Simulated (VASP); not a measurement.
# MnSe (F-43m) in VASP: settings compared, part 2 of 2

VASP 6.6.1. The steps go on from the part before.

### Step 3. Single point, PBEsol+D3(BJ)+U, collinear spin, ferromagnetic start, spin-orbit coupling

Input file INCAR:

```
SYSTEM = MnSe
ALGO     = Fast           ! electronic algorithm
EDIFF    = 1E-6           ! SCF threshold, eV
ENCUT    = 600            ! plane-wave cutoff, eV
GGA      = PS             ! functional
GGA_COMPAT= .False.      
ISIF     = 2              ! what is computed and relaxed
ISMEAR   = 0              ! smearing method
IVDW     = 12             ! dispersion correction
LASPH    = .True.         ! aspherical terms in the spheres
LCHARG   = .False.        ! write CHGCAR
LDAU     = .True.         ! DFT+U
LDAUJ    = 0 0          
LDAUL    = -1 2           ! shell
LDAUPRINT= 1            
LDAUTYPE = 2            
LDAUU    = 0 5            ! U, eV
LMAXMIX  = 4              ! l up to which the mixer works
LORBIT   = 11             ! projections on sites
LORBMOM  = .True.       
LREAL    = .False.        ! projectors in reciprocal space
LSORBIT  = .True.         ! spin-orbit coupling
LWAVE    = .False.        ! write WAVECAR
MAGMOM   = 0 0 0 2.309 2.309 2.309 ! initial moments
NBANDS   = 33             ! bands
NELM     = 120            ! most SCF steps
PREC     = Accurate       ! precision mode
SIGMA    = 0.1            ! smearing width, eV
```

Input file KPOINTS:

```
k-points
0
Gamma
  6 6 6
  0 0 0
```

Input file POSCAR:

```
MnSe
1.0
    0.0000000000      2.9100000000      2.9100000000
    2.9100000000      0.0000000000      2.9100000000
    2.9100000000      2.9100000000      0.0000000000
Se Mn
1 1
Direct
    0.7500000000      0.7500000000      0.7500000000
    0.0000000000      0.0000000000      0.0000000000
```

Potentials or basis: VASP PAW PBE potentials, release 64 (Se_GW, Mn_sv_GW).

Started as:

```sh
$ cat potpaw_PBE.64/Se_GW/POTCAR potpaw_PBE.64/Mn_sv_GW/POTCAR > POTCAR
$ mpirun -np 1 vasp_ncl > vasp.out
```

OUTCAR:

```text
SYSTEM = MnSe
   EDIFF = 1E-6
   ENCUT = 600
   GGA = PS
   ISIF = 2
   ISMEAR = 0
   IVDW = 12
   LASPH = .True.
   LORBIT = 11
   LREAL = .False.
   LSORBIT = .True.
   NELM = 120
   PREC = Accurate
 IVDW          = 12

 ion  position               nearest neighbor table
   1  0.750  0.750  0.750-   2 2.52   2 2.52   2 2.52   2 2.52
   2  0.000  0.000  0.000-   1 2.52   1 2.52   1 2.52   1 2.52

  LATTYP: Found a face centered cubic cell.
 ALAT       =     5.8200000000

  Lattice vectors:

 A1 = (   0.0000000000,   2.9100000000,   2.9100000000)
 A2 = (   2.9100000000,   0.0000000000,   2.9100000000)
 A3 = (   2.9100000000,   2.9100000000,   0.0000000000)

Analysis of symmetry for initial positions (statically):
=====================================================================
 Subroutine PRICEL returns:
 Original cell was already a primitive cell.

[... 1199 lines left out ...]
     0.0000000     0.0000000     0.0000000     0.0000000     0.0000000     0.0000000     0.0000000
     0.0000000     0.0000000     0.0000000     0.0000000     0.0000000     0.0000000     0.0000000
     0.0000000     0.0000000     0.0000000     0.0000000     0.0000000     0.0000000     0.0000000
     0.0000000     0.0000000     0.0000000     0.0000000     0.0000000     0.0000000     0.0000000
     0.0000000     0.0000000     0.0000000     0.0000000     0.0000000     0.0000000     0.0000000

 Ion:    2  E_soc:     -0.0533482
 l=   1
     0.0000000    -0.0079012    -0.0079012
    -0.0079012     0.0000000    -0.0079012
    -0.0079012    -0.0079012     0.0000000
 l=   2
     0.0000000    -0.0001714     0.0000000    -0.0001714    -0.0008188
    -0.0001714     0.0000000    -0.0006141    -0.0001714    -0.0002047
     0.0000000    -0.0006141     0.0000000    -0.0006141     0.0000000
    -0.0001714    -0.0001714    -0.0006141     0.0000000    -0.0002047
    -0.0008188    -0.0002047     0.0000000    -0.0002047     0.0000000
 l=   3
     0.0000000     0.0000000     0.0000000     0.0000000     0.0000000    -0.0000000     0.0000000
     0.0000000     0.0000000     0.0000000     0.0000000     0.0000000     0.0000000     0.0000000
     0.0000000     0.0000000     0.0000000     0.0000000    -0.0000000     0.0000000     0.0000000
     0.0000000     0.0000000     0.0000000     0.0000000     0.0000000     0.0000000     0.0000000
     0.0000000     0.0000000    -0.0000000     0.0000000     0.0000000     0.0000000     0.0000000
    -0.0000000     0.0000000     0.0000000     0.0000000     0.0000000     0.0000000    -0.0000000
     0.0000000     0.0000000     0.0000000     0.0000000     0.0000000    -0.0000000     0.0000000

 total charge

# of ion       s       p       d       f       tot
--------------------------------------------------
    1        1.417   2.460   0.024   0.000   3.901
    2        2.133   6.095   4.637   0.004  12.870
--------------------------------------------------
tot          3.550   8.555   4.661   0.004  16.771

 magnetization (x)

# of ion       s       p       d       f       tot
--------------------------------------------------
    1        0.004  -0.001   0.009   0.000   0.012
    2        0.019   0.026   2.506   0.000   2.552
--------------------------------------------------
tot          0.023   0.025   2.516   0.000   2.564

 magnetization (y)

# of ion       s       p       d       f       tot
--------------------------------------------------
    1        0.004  -0.001   0.009   0.000   0.012
    2        0.019   0.026   2.506   0.000   2.552
--------------------------------------------------
tot          0.023   0.025   2.516   0.000   2.564

 magnetization (z)

# of ion       s       p       d       f       tot
--------------------------------------------------
    1        0.004  -0.001   0.009   0.000   0.012
    2        0.019   0.026   2.506   0.000   2.552
--------------------------------------------------
tot          0.023   0.025   2.516   0.000   2.564
```

Results:

```yaml
Free_energy: -14.4947 eV
Pressure: 1.8 GPa
Net_moment: 5.00 μB per cell
Valence_electrons_inside_the_program's_atomic_spheres: Se 3.90; Mn 12.87
Dispersion_energy_per_atom: -0.316 eV
```

Moments on the atoms (μB; x, y, z):
```
Se  0.01 0.01 0.01
Mn  2.55 2.55 2.55
```

Caveat: the PAW data sets were made with another functional, which shifts forces and pressure a little; a cell with one magnetic atom can't hold antiferromagnetic order, which such compounds often take.

### Step 4. Band structure, revPBE+D4+U, collinear spin, ferrimagnetic start (atoms moved at random, drawn with an rms of 0.02 Å)

Input file POSCAR:

```
MnSe
1.0
    0.0000000000      2.9100000000      2.9100000000
    2.9100000000      0.0000000000      2.9100000000
    5.8200000000      5.8200000000      0.0000000000
Se Mn
2 2
Direct
    0.7467270000      0.7521780000      0.3735375000
    0.7467270000      0.7521780000      0.8735375000
    0.9936720000      0.9983860000      0.9998240000
    0.9936720000      0.9983860000      0.4998240000
```

Input file INCAR.step1:

```
PREC     = Accurate       # precision mode
ENCUT    = 520            # plane-wave cutoff, eV
EDIFF    = 1E-6           # SCF threshold, eV
ISMEAR   = -1             # smearing method
SIGMA    = 0.05           # smearing width, eV
LREAL    = False          # projectors in reciprocal space
LASPH    = True           # aspherical terms in the spheres
NELM     = 120            # most SCF steps
ALGO     = Normal         # electronic algorithm
ISIF     = 2              # what is computed and relaxed
LWAVE    = False          # write WAVECAR
LCHARG   = True           # write CHGCAR
ISPIN    = 2              # spin polarisation
MAGMOM   = 0 0 4 -2       # initial moments
LORBIT   = 11             # projections on sites
NUPDOWN  = 0              # fixed moment
LMAXMIX  = 4              # l up to which the mixer works
LDAU     = True           # DFT+U
LDAUTYPE = 1            
LDAUL    = -1 2           # shell
LDAUU    = 0 2            # U, eV
LDAUJ    = 0 0.9        
LDAUPRINT= 1            
GGA      = RE             # functional
IVDW     = 13             # dispersion correction
NBANDS   = 31             # bands
```

Input file KPOINTS.step1:

```
regular mesh
0
Gamma
  8 8 4
```

Input file INCAR.step2:

```
PREC     = Accurate       # precision mode
ENCUT    = 520            # plane-wave cutoff, eV
EDIFF    = 1E-6           # SCF threshold, eV
ISMEAR   = 0              # smearing method
SIGMA    = 0.05           # smearing width, eV
LREAL    = False          # projectors in reciprocal space
LASPH    = True           # aspherical terms in the spheres
NELM     = 120            # most SCF steps
ALGO     = Normal         # electronic algorithm
ISIF     = 2              # what is computed and relaxed
LWAVE    = False          # write WAVECAR
LCHARG   = False          # write CHGCAR
ISPIN    = 2              # spin polarisation
MAGMOM   = 0 0 4 -2       # initial moments
LORBIT   = 11             # projections on sites
NUPDOWN  = 0              # fixed moment
LMAXMIX  = 4              # l up to which the mixer works
LDAU     = True           # DFT+U
LDAUTYPE = 1            
LDAUL    = -1 2           # shell
LDAUU    = 0 2            # U, eV
LDAUJ    = 0 0.9        
LDAUPRINT= 1            
GGA      = RE             # functional
IVDW     = 13             # dispersion correction
NBANDS   = 31             # bands
ICHARG   = 11             # starting density
```

Input file KPOINTS.step2:

```
path GLB1,BZGX,QFP1Z,LP
10
line-mode
reciprocal
 0.0000000000  0.0000000000  0.0000000000  G
 0.0000000000  0.5000000000  0.5000000000  L

 0.0000000000  0.5000000000  0.5000000000  L
-0.3750000000  0.3125000000  0.1250000000  B1

-0.3125000000  0.3125000000  0.5000000000  B
 0.0000000000  0.0000000000  0.5000000000  Z

 0.0000000000  0.0000000000  0.5000000000  Z
 0.0000000000  0.0000000000  0.0000000000  G

 0.0000000000  0.0000000000  0.0000000000  G
-0.3437500000  0.3437500000  0.0000000000  X

-0.3437500000  0.3125000000  0.3125000000  Q
-0.5000000000  0.0000000000  0.0000000000  F

-0.5000000000  0.0000000000  0.0000000000  F
-0.4687500000  0.0000000000  0.1875000000  P1

-0.4687500000  0.0000000000  0.1875000000  P1
 0.0000000000  0.0000000000  0.5000000000  Z

 0.0000000000  0.5000000000  0.5000000000  L
 0.0000000000  0.4687500000  0.8125000000  P
```

Potentials or basis: VASP PAW PBE potentials, release 64 (Se, Mn_pv).

Started as:

```sh
$ cat potpaw_PBE.64/Se/POTCAR potpaw_PBE.64/Mn_pv/POTCAR > POTCAR
$ cp INCAR.step1 INCAR
$ cp KPOINTS.step1 KPOINTS
$ mpirun -np 1 vasp_std > vasp.out
$ cp INCAR.step2 INCAR
$ cp KPOINTS.step2 KPOINTS
$ mpirun -np 1 vasp_std > vasp.out
```

It converged, with:

| Quantity | Value |
| --- | --- |
| Net moment | 0.00 μB per cell |
| Dispersion energy per atom | -0.578 eV |

Caveat: the log is that of the step along the path at fixed density, whose energy, stress, charges and moments have no meaning; the moment is held away from its start; the PAW data sets were made with another functional, which shifts forces and pressure a little; the total moment is fixed, so each spin has its own Fermi level. The state reached can hang on the start; a lower one may exist.

### Step 5. Overview

| task | level | potentials or basis | spin | U | fixed moment (μB) | cell | k mesh | cutoff (eV) | smearing | LDAUTYPE | hund's J | optimiser | supercell matrix | pressure (GPa) | moment (μB) |
| --- | --- | --- | --- | --- | --- | --- | --- | --- | --- | --- | --- | --- | --- | --- | --- |
| relaxation of the atoms | PBE+U | VASP PAW PBE potentials, release 64 (Se, Mn_pv) | collinear, zero start | Mn d U = 2 eV, J = 1.0 eV | 1 | atoms relaxed from: atoms moved at random, drawn with an rms of 0.05 Å | 8 × 8 × 8 | 520 | fermi-dirac 0.02 eV | 2 | 1 | vasp | - | -5.4 | 1.00 |
| single point | PBEsol+D3(BJ)+U | VASP PAW PBE potentials, release 64 (Se_GW, Mn_sv_GW) | collinear, ferromagnetic start, SOC | Mn d U = 5 eV | - | as given | 6 × 6 × 6 | 600 | gaussian 0.1 eV | - | - | - | - | 1.8 | 5.00 |
| band structure | revPBE+D4+U | VASP PAW PBE potentials, release 64 (Se, Mn_pv) | collinear, ferrimagnetic start | Mn d U = 2 eV, J = 0.9 eV | 0 | atoms moved at random, drawn with an rms of 0.02 Å | 8 × 8 × 4 | 520 | fermi-dirac 0.05 eV | 1 | 0.9 | - | [1, 0, 0, 0, 1, 0, 0, 0, 2] | - | 0.00 |

Caveats: the total moment is fixed, so each spin has its own Fermi level (some runs); a cell with one magnetic atom can't hold antiferromagnetic order, which such compounds often take (some runs); the PAW data sets were made with another functional, which shifts forces and pressure a little (some runs); the moment is held away from its start (some runs).

Absolute energies hang on the potentials; compare differences alone.
